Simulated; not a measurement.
K2PbS2O8: which input changes reach the field gradients?

Cell: an entry of the Crystallography Open Database (COD) whose atoms were relaxed with PBE, the cell held.

Space group R-3m:H (No. 166); a = 5.4764, c = 20.6012 Å, γ = 120.00°.

```
site  Wyckoff  site symmetry       x       y       z
   K       6c             3m  0.0000  0.0000  0.7985
  Pb       3a            -3m  0.0000  0.0000  0.0000
   S       6c             3m  0.0000  0.0000  0.5971
  O6       6c             3m  0.0000  0.0000  0.6692
  O8      18h             .m  0.1487  0.8513  0.5722
```

One atom of each set is listed; the run and its k-mesh use a cell of 13 atoms with edges of 7.56, 7.56, 7.56 Å.

Reference run. All values are calculated (DFT, PBE, plane waves and PAW, scalar-relativistic, 420 eV cutoff, Γ-centred 5×5×5 k-points, Fermi–Dirac smearing 0.02 eV), not measured.

It gives V_zz (10²¹ V/m²) Pb -17.31 (η 0.00), O8 13.24 (η 0.10), S -0.68 (η 0.00), among others. Each of these runs changes the input as listed (caps on SCF iterations aside):

A. accuracy: not typed → low
B. hamiltonian.dispersion: not typed → d4; kpoints.mp_grid.grid: [5, 5, 5] → [2, 2, 2]

(1) Which of these changes matter for the gradients?

Results:

(1) 

```json
{"run": "A", "Pb V_zz (η)": "-17.31 (0.00)", "O8 V_zz (η)": "13.24 (0.10)", "S V_zz (η)": "-0.68 (0.00)", "largest change of a gradient tensor, all atoms": "0.00", "note": "converged"}
{"run": "B", "Pb V_zz (η)": "-16.61 (0.00)", "O8 V_zz (η)": "13.23 (0.10)", "S V_zz (η)": "-0.61 (0.00)", "largest change of a gradient tensor, all atoms": "0.70", "note": "converged; mesh coarser than the reference's"}
```

Run B moves them most, on Pb (V_zz from -17.31 to -16.61); against its own size the tensor moves most on S among sites above 0.3 (by 0.07, V_zz from -0.68 to -0.61).

In run B the shift comes from kpoints.mp_grid.grid: the other keys steer the path to self-consistency or leave the density as it is.

On the reference run: Spin–orbit coupling is left out, which by the program's warning shifts gradients at and beside heavy atoms such as Pb by some per cent, and by up to a factor of two. The database positions were far from equilibrium, so the relaxed structure may not be the compound's real one.

Run times: 3 timed runs behind this (inputs of 13 atoms) took 7.3 to 55 s of wall time each, on one thread of Arm Neoverse V2. Launch command: `dft run input.yaml --threads 1 --pin off --max-ram 2560MiB --backend cpu --events-out ev --progress --plain --runs-dir out`. The hosts were shared with other jobs. The program was a development build.
